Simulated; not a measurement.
Clean, relaxed (111) surface of Si, space group Fd-3m (No. 227) (top face towards +c; atoms held fixed, by place in the list: 1, 2, 3):

```xyz
6
Lattice="3.8417 0.0000 0.0000 -1.9209 3.3270 0.0000 0.0000 0.0000 24.0577" Properties=species:S:1:pos:R:3 pbc="T T T"
Si    0.0000    2.2180    8.5000
Si    0.0000    0.0000    9.2842
Si    0.0000    0.0000   11.6367
Si    1.9209    1.1090   12.4013
Si    1.9209    1.1090   14.8134
Si    0.0000    2.2180   15.4874
```

Computed with DFT PBEsol, scalar-relativistic, plane waves, PAW. Settings: cutoff 420 eV, Γ-centred mesh 9×9×1 on the computed 6-atom cell, Gaussian smearing of 0.05 eV; no spin polarisation. The cell repeats along c with a dipole correction in the vacuum.

With the adsorbate the run is spin-polarised, so any moments that the slab's own atoms take up count into E_ads.

The adsorption energy is E(slab + adsorbate) − E(slab) − E(free adsorbate, spin-polarised where open-shell). With the adsorbate the cell is lengthened along c to keep the vacuum.

(1) Si (atom) is put at the hollow (Si-Si) at (0.00, 0.00) site, one adsorbate per 12.8 Å². What structure does it relax to?

Each end is the local minimum or symmetric point that its start leads to. The slab is only 7.1 Å thick, so the energies aren't converged with thickness.

For at least one of the starts the bottom face's work function also shifts by over 0.1 eV: the slab is too thin to screen the adsorbate, so the work functions aren't converged with thickness.

Answers

(1) E_ads = -4.15 eV. Contacts: Si–Si 2.34 Å, Si–Si 2.74 Å.

```
CELL_PARAMETERS angstrom
3.84172 0.00000 0.00000
-1.92086 3.32702 0.00000
0.00000 0.00000 26.05768
ATOMIC_POSITIONS crystal
Si 0.33333 0.66667 0.32620
Si 0.00000 0.00000 0.35629
Si 0.00000 0.00000 0.44658
Si 0.66667 0.33333 0.47563
Si 0.66667 0.33333 0.56552
Si 0.33333 0.66667 0.59874
Si 0.00000 0.00000 0.62744
```

Wall times, where recorded: PBEsol cell relaxation (2 atoms), 5 s; PBEsol single point, 2.8 min; PBEsol relaxation (4 runs, 6 to 7 atoms), 26 s to 19 min each. They ran on one thread of various Intel Xeon processors (where recorded). Launch command of the longest: `dft run input.yaml --threads 1 --pin off --max-ram 2560MiB --backend cpu --events-out ev --progress --plain --runs-dir out`. The times give a sense of scale, and aren't a controlled comparison. Some hosts were shared, so the times are rough. The program was a development build.
